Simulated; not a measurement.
CrB under strain

All numbers below come from an electronic-structure code, DFT PBEsol, scalar-relativistic, plane waves, PAW. Settings: 420 eV cutoff, 12×6×12 k-mesh, Gaussian smearing of 0.10 eV, no spin polarisation.

Starting point, cell and atoms relaxed:

```
CELL_PARAMETERS angstrom
2.89339 0.00000 0.00000
0.00000 7.77349 0.00000
0.00000 0.00000 2.89365
ATOMIC_POSITIONS crystal
Cr 0.50000 0.64546 0.75000
Cr 0.00000 0.85454 0.25000
Cr 0.00000 0.14546 0.75000
Cr 0.50000 0.35454 0.25000
B 0.50000 0.93477 0.75000
B 0.00000 0.56523 0.25000
B 0.00000 0.43477 0.75000
B 0.50000 0.06523 0.25000
```

Deformation: biaxial strain in the a-b plane, with the length and tilt of c and the atoms relaxed, all within the symmetry that the strain leaves. Energies are extrapolated to zero smearing. Stress is positive in compression, on the Cartesian axes of the cell above.

```csv
strain (%),ΔE (meV/atom),a (Å),b (Å),c (Å),σxx (GPa),σyy (GPa),σzz (GPa)
-6.0,141.8,2.720,7.307,3.019,42.72,56.81,0.00
-4.0,60.5,2.778,7.463,2.968,27.89,35.26,0.01
-2.0,14.4,2.836,7.618,2.928,13.27,16.24,0.01
+0.0,0.0,2.893,7.773,2.894,-0.05,-0.06,0.04
+2.0,13.2,2.951,7.929,2.862,-11.43,-13.33,0.01
+4.0,49.8,3.009,8.084,2.832,-20.99,-24.40,0.00
+6.0,106.1,3.067,8.240,2.803,-28.72,-33.22,0.00
```

Wall times with 8 atoms in the input, where recorded: PBEsol single point, 30 s on one thread of Arm Neoverse V1; PBEsol cell relaxation (6 runs), 2 to 4.4 min each on one thread of Arm Neoverse V2. Each time covers all that its run computed. The hosts were shared, and the program was a development build.
